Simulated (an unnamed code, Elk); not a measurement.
## Band table of AgCl

```
CELL_PARAMETERS angstrom
3.43397 0.00000 0.00000
0.00000 3.43397 0.00000
0.00000 0.00000 3.43397
ATOMIC_POSITIONS crystal
Ag 0.00000 0.00000 0.00000
Cl 0.50000 0.50000 0.50000
```

Atoms are numbered in the order listed.

The cell is the one relaxed in the Materials Project (mp-726265), not relaxed further here; entries there can be hypothetical.

Method: DFT, PBE, all-electron APW+lo, Dirac cores, scalar-relativistic bands in Elk 11.2.3 with local patches.

Settings: a Γ-centred 7×7×7 k mesh, Fermi–Dirac smearing of 0.0272 eV, R·Kmax = 8 on the mean sphere radius, lmax = 10, no spin polarisation; Elk's stock basis has no local orbital for empty d or f shells, so empty levels can lie too high; the unnamed code's LAPW agrees with Elk's plain run of this crystal within 0.15 eV in the gap (where the two part, Elk's levels and gaps are left out).

Path points, in fractions of the reciprocal vectors: Γ (0.000, 0.000, 0.000), X (0.000, 0.500, 0.000), M (0.500, 0.500, 0.000), R (0.500, 0.500, 0.500). Levels in eV from the valence-band top; bands 5 to 17, counted from the lowest band of the run. The gap is 0.56 eV, indirect from X (0, 0.5, 0) to Γ.

```
# k(1/Å) point b5 b6 b7 b8 b9 b10 b11 b12 b13 b14 b15 b16 b17
0.000 Γ -14.57 -2.72 -2.72 -1.78 -1.78 -1.78 -1.50 -1.50 -1.50 0.56 9.63 9.63 13.70
0.076 - -14.56 -2.73 -2.71 -1.86 -1.86 -1.78 -1.59 -1.41 -1.41 0.67 9.63 9.64 13.61
0.152 - -14.54 -2.78 -2.71 -2.00 -2.00 -1.77 -1.77 -1.25 -1.25 0.94 9.64 9.64 13.35
0.229 - -14.51 -2.93 -2.70 -2.14 -2.14 -1.93 -1.77 -1.08 -1.08 1.30 9.60 9.64 12.98
0.305 - -14.46 -3.19 -2.68 -2.28 -2.28 -1.98 -1.77 -0.90 -0.90 1.69 9.43 9.64 12.55
0.381 - -14.41 -3.51 -2.66 -2.41 -2.41 -1.95 -1.76 -0.73 -0.73 2.08 9.12 9.65 12.10
0.457 - -14.35 -3.85 -2.65 -2.52 -2.52 -1.86 -1.75 -0.56 -0.56 2.48 8.67 9.66 11.66
0.534 - -14.29 -4.17 -2.63 -2.62 -2.62 -1.76 -1.75 -0.41 -0.41 2.89 8.13 9.66 11.25
0.610 - -14.23 -4.45 -2.70 -2.70 -2.61 -1.74 -1.66 -0.27 -0.27 3.30 7.54 9.67 10.90
0.686 - -14.18 -4.69 -2.76 -2.76 -2.59 -1.73 -1.56 -0.16 -0.16 3.72 6.95 9.68 10.61
0.762 - -14.14 -4.86 -2.81 -2.81 -2.58 -1.73 -1.49 -0.07 -0.07 4.17 6.37 9.68 10.40
0.839 - -14.11 -4.96 -2.84 -2.84 -2.57 -1.73 -1.44 -0.02 -0.02 4.61 5.83 9.68 10.27
0.915 X -14.10 -5.00 -2.85 -2.85 -2.57 -1.73 -1.42 0.00 0.00 4.91 5.50 9.68 10.22
0.991 - -14.10 -4.98 -2.86 -2.84 -2.57 -1.73 -1.42 -0.06 -0.01 4.99 5.45 9.74 10.20
1.067 - -14.08 -4.93 -2.88 -2.81 -2.55 -1.75 -1.42 -0.24 -0.04 5.20 5.29 9.89 10.12
1.144 - -14.06 -4.85 -2.92 -2.76 -2.52 -1.78 -1.43 -0.49 -0.09 5.04 5.52 10.01 10.13
1.220 - -14.03 -4.73 -2.98 -2.70 -2.48 -1.82 -1.44 -0.77 -0.17 4.73 5.91 9.88 10.44
1.296 - -14.00 -4.59 -3.06 -2.63 -2.44 -1.86 -1.45 -1.06 -0.25 4.39 6.33 9.72 10.79
1.372 - -13.96 -4.43 -3.14 -2.54 -2.41 -1.90 -1.46 -1.33 -0.35 4.04 6.78 9.56 11.12
1.449 - -13.92 -4.25 -3.24 -2.44 -2.38 -1.94 -1.57 -1.47 -0.46 3.71 7.23 9.40 11.36
1.525 - -13.88 -4.06 -3.33 -2.38 -2.34 -1.98 -1.76 -1.48 -0.58 3.40 7.68 9.25 11.44
1.601 - -13.85 -3.88 -3.42 -2.39 -2.24 -2.01 -1.91 -1.49 -0.69 3.15 8.11 9.12 11.35
1.677 - -13.83 -3.72 -3.50 -2.43 -2.15 -2.04 -2.01 -1.49 -0.78 2.96 8.51 9.02 11.15
1.753 - -13.81 -3.60 -3.54 -2.47 -2.08 -2.07 -2.06 -1.48 -0.85 2.84 8.81 8.95 10.95
1.830 M -13.81 -3.56 -3.56 -2.48 -2.09 -2.06 -2.06 -1.48 -0.88 2.80 8.93 8.93 10.85
1.906 - -13.81 -3.59 -3.55 -2.47 -2.08 -2.07 -2.06 -1.48 -0.85 2.84 8.82 8.95 10.95
1.982 - -13.83 -3.68 -3.53 -2.43 -2.13 -2.05 -2.01 -1.49 -0.79 2.96 8.54 8.99 11.16
2.058 - -13.86 -3.78 -3.50 -2.40 -2.21 -2.04 -1.93 -1.49 -0.70 3.14 8.19 9.05 11.40
2.134 - -13.89 -3.87 -3.46 -2.38 -2.28 -2.02 -1.84 -1.50 -0.60 3.38 7.85 9.14 11.57
2.210 - -13.94 -3.93 -3.40 -2.36 -2.35 -2.00 -1.76 -1.51 -0.51 3.63 7.56 9.24 11.64
2.286 - -14.00 -3.95 -3.34 -2.41 -2.36 -1.98 -1.69 -1.52 -0.44 3.83 7.39 9.35 11.61
2.362 - -14.06 -3.93 -3.27 -2.45 -2.37 -1.96 -1.63 -1.52 -0.40 3.91 7.41 9.46 11.49
2.439 - -14.13 -3.86 -3.19 -2.47 -2.38 -1.93 -1.59 -1.53 -0.40 3.81 7.65 9.55 11.31
2.515 - -14.20 -3.74 -3.11 -2.47 -2.40 -1.91 -1.56 -1.53 -0.44 3.55 8.07 9.63 11.14
2.591 - -14.27 -3.58 -3.03 -2.44 -2.42 -1.88 -1.53 -1.53 -0.51 3.18 8.60 9.68 11.03
2.667 - -14.34 -3.37 -2.96 -2.45 -2.40 -1.86 -1.53 -1.51 -0.62 2.75 9.10 9.71 11.07
2.743 - -14.40 -3.14 -2.89 -2.46 -2.32 -1.83 -1.52 -1.49 -0.76 2.28 9.45 9.72 11.34
2.819 - -14.46 -2.92 -2.83 -2.43 -2.23 -1.81 -1.52 -1.48 -0.91 1.81 9.60 9.70 11.87
2.895 - -14.51 -2.78 -2.78 -2.30 -2.12 -1.80 -1.51 -1.47 -1.08 1.36 9.64 9.68 12.50
2.971 - -14.54 -2.75 -2.73 -2.08 -1.99 -1.79 -1.51 -1.47 -1.25 0.96 9.64 9.66 13.10
3.047 - -14.56 -2.72 -2.72 -1.87 -1.86 -1.78 -1.50 -1.49 -1.41 0.67 9.64 9.64 13.53
3.124 Γ -14.57 -2.72 -2.72 -1.78 -1.78 -1.78 -1.50 -1.50 -1.50 0.56 9.63 9.63 13.70
3.199 - -14.56 -2.72 -2.72 -1.89 -1.81 -1.81 -1.47 -1.47 -1.46 0.67 9.64 9.64 13.50
3.274 - -14.54 -2.73 -2.73 -2.12 -1.88 -1.88 -1.42 -1.40 -1.40 0.96 9.65 9.65 13.02
3.350 - -14.51 -2.76 -2.76 -2.38 -1.96 -1.96 -1.41 -1.32 -1.32 1.37 9.67 9.67 12.39
3.425 - -14.46 -2.79 -2.79 -2.63 -2.04 -2.04 -1.42 -1.23 -1.23 1.83 9.70 9.70 11.74
3.501 - -14.40 -2.84 -2.84 -2.84 -2.11 -2.11 -1.44 -1.15 -1.15 2.32 9.72 9.72 11.14
3.576 - -14.34 -3.02 -2.91 -2.91 -2.16 -2.16 -1.49 -1.07 -1.07 2.78 9.70 9.70 10.63
3.652 - -14.27 -3.14 -2.99 -2.99 -2.19 -2.19 -1.55 -1.00 -1.00 3.19 9.59 9.59 10.27
3.727 - -14.19 -3.22 -3.10 -3.10 -2.19 -2.19 -1.64 -0.93 -0.93 3.52 9.37 9.37 10.08
3.803 - -14.11 -3.25 -3.21 -3.21 -2.17 -2.17 -1.74 -0.86 -0.86 3.74 9.03 9.03 10.08
3.878 - -14.03 -3.34 -3.34 -3.23 -2.14 -2.14 -1.85 -0.79 -0.79 3.86 8.59 8.59 10.24
3.954 - -13.95 -3.47 -3.47 -3.21 -2.08 -2.08 -1.94 -0.73 -0.73 3.92 8.12 8.12 10.51
4.029 - -13.87 -3.60 -3.60 -3.20 -2.01 -2.01 -1.98 -0.67 -0.67 3.93 7.62 7.62 10.78
4.104 - -13.79 -3.73 -3.73 -3.26 -1.93 -1.93 -1.92 -0.61 -0.61 3.93 7.13 7.13 10.92
4.180 - -13.72 -3.85 -3.85 -3.39 -1.85 -1.85 -1.75 -0.54 -0.54 3.94 6.66 6.66 10.75
4.255 - -13.65 -3.96 -3.96 -3.57 -1.76 -1.76 -1.51 -0.47 -0.47 3.98 6.22 6.22 10.26
4.331 - -13.59 -4.06 -4.06 -3.75 -1.68 -1.68 -1.21 -0.40 -0.40 4.05 5.83 5.83 9.57
4.406 - -13.54 -4.14 -4.14 -3.93 -1.61 -1.61 -0.91 -0.34 -0.34 4.16 5.48 5.48 8.82
4.482 - -13.50 -4.21 -4.21 -4.08 -1.55 -1.55 -0.62 -0.27 -0.27 4.31 5.19 5.19 8.08
4.557 - -13.46 -4.25 -4.25 -4.20 -1.50 -1.50 -0.38 -0.22 -0.22 4.51 4.98 4.98 7.43
4.633 - -13.44 -4.28 -4.28 -4.27 -1.47 -1.47 -0.23 -0.18 -0.18 4.71 4.84 4.84 6.94
4.708 R -13.44 -4.29 -4.29 -4.29 -1.46 -1.46 -0.17 -0.17 -0.17 4.80 4.80 4.80 6.75
4.784 - -13.44 -4.29 -4.28 -4.27 -1.48 -1.47 -0.21 -0.21 -0.17 4.70 4.84 4.86 6.94
4.860 - -13.46 -4.26 -4.25 -4.19 -1.52 -1.48 -0.34 -0.32 -0.17 4.48 4.95 5.04 7.44
4.936 - -13.50 -4.23 -4.20 -4.06 -1.58 -1.51 -0.52 -0.49 -0.17 4.27 5.13 5.32 8.10
5.013 - -13.54 -4.18 -4.13 -3.89 -1.66 -1.56 -0.74 -0.68 -0.17 4.10 5.37 5.66 8.86
5.089 - -13.59 -4.14 -4.04 -3.67 -1.76 -1.62 -0.99 -0.88 -0.17 3.99 5.67 6.03 9.68
5.165 - -13.65 -4.12 -3.93 -3.41 -1.86 -1.71 -1.24 -1.05 -0.17 3.95 6.02 6.38 10.53
5.241 - -13.71 -4.12 -3.81 -3.11 -1.97 -1.81 -1.49 -1.17 -0.16 3.95 6.41 6.69 11.35
5.317 - -13.77 -4.15 -3.68 -2.79 -2.07 -1.90 -1.72 -1.25 -0.15 4.00 6.84 6.89 12.04
5.393 - -13.83 -4.23 -3.55 -2.44 -2.17 -1.94 -1.94 -1.31 -0.14 4.10 6.95 7.29 12.46
5.469 - -13.89 -4.35 -3.42 -2.26 -2.20 -2.00 -1.95 -1.35 -0.12 4.24 6.84 7.76 11.94
5.545 - -13.94 -4.48 -3.29 -2.34 -2.34 -1.93 -1.65 -1.38 -0.11 4.42 6.60 8.23 11.39
5.621 - -13.99 -4.62 -3.17 -2.49 -2.41 -1.88 -1.40 -1.27 -0.08 4.63 6.26 8.71 10.90
5.697 - -14.03 -4.74 -3.06 -2.62 -2.47 -1.83 -1.42 -0.89 -0.06 4.86 5.88 9.16 10.48
5.774 - -14.06 -4.85 -2.97 -2.72 -2.51 -1.79 -1.42 -0.55 -0.04 5.09 5.52 9.57 10.14
5.850 - -14.08 -4.93 -2.90 -2.79 -2.55 -1.75 -1.42 -0.26 -0.02 5.20 5.30 9.89 9.91
5.926 - -14.10 -4.98 -2.86 -2.83 -2.57 -1.73 -1.42 -0.07 0.00 4.99 5.45 9.74 10.14
6.002 X -14.10 -5.00 -2.85 -2.85 -2.57 -1.73 -1.42 0.00 0.00 4.91 5.50 9.68 10.22
7.296 R -13.44 -4.29 -4.29 -4.29 -1.46 -1.46 -0.17 -0.17 -0.17 4.80 4.80 4.80 6.75
7.366 - -13.44 -4.29 -4.29 -4.27 -1.48 -1.46 -0.20 -0.20 -0.18 4.69 4.85 4.85 6.92
7.436 - -13.46 -4.27 -4.27 -4.20 -1.53 -1.47 -0.30 -0.30 -0.19 4.44 5.01 5.01 7.34
7.507 - -13.49 -4.23 -4.23 -4.08 -1.60 -1.47 -0.44 -0.44 -0.21 4.15 5.26 5.26 7.91
7.577 - -13.52 -4.18 -4.18 -3.92 -1.70 -1.47 -0.62 -0.62 -0.24 3.87 5.59 5.59 8.58
7.648 - -13.56 -4.12 -4.12 -3.73 -1.81 -1.47 -0.82 -0.82 -0.28 3.63 5.97 5.97 9.31
7.718 - -13.61 -4.05 -4.05 -3.50 -1.93 -1.47 -1.04 -1.04 -0.34 3.41 6.40 6.40 10.10
7.788 - -13.65 -3.97 -3.97 -3.26 -2.05 -1.47 -1.25 -1.25 -0.40 3.24 6.86 6.86 10.93
7.859 - -13.69 -3.88 -3.88 -3.00 -2.17 -1.48 -1.45 -1.45 -0.48 3.10 7.33 7.33 11.79
7.929 - -13.73 -3.79 -3.79 -2.75 -2.28 -1.64 -1.64 -1.48 -0.57 2.98 7.80 7.80 11.86
7.999 - -13.76 -3.71 -3.71 -2.50 -2.36 -1.81 -1.81 -1.48 -0.67 2.90 8.23 8.23 11.43
8.070 - -13.79 -3.63 -3.63 -2.43 -2.29 -1.94 -1.94 -1.48 -0.77 2.84 8.59 8.59 11.11
8.140 - -13.80 -3.58 -3.58 -2.47 -2.14 -2.03 -2.03 -1.48 -0.85 2.81 8.84 8.84 10.92
8.211 M -13.81 -3.56 -3.56 -2.48 -2.09 -2.06 -2.06 -1.48 -0.88 2.80 8.93 8.93 10.85
```

Wall times with 2 atoms in the input: unnamed code, 10 s. Ran on one thread of various Arm Neoverse and Intel Xeon processors. The hosts were shared with other jobs. The unnamed code was a development build.
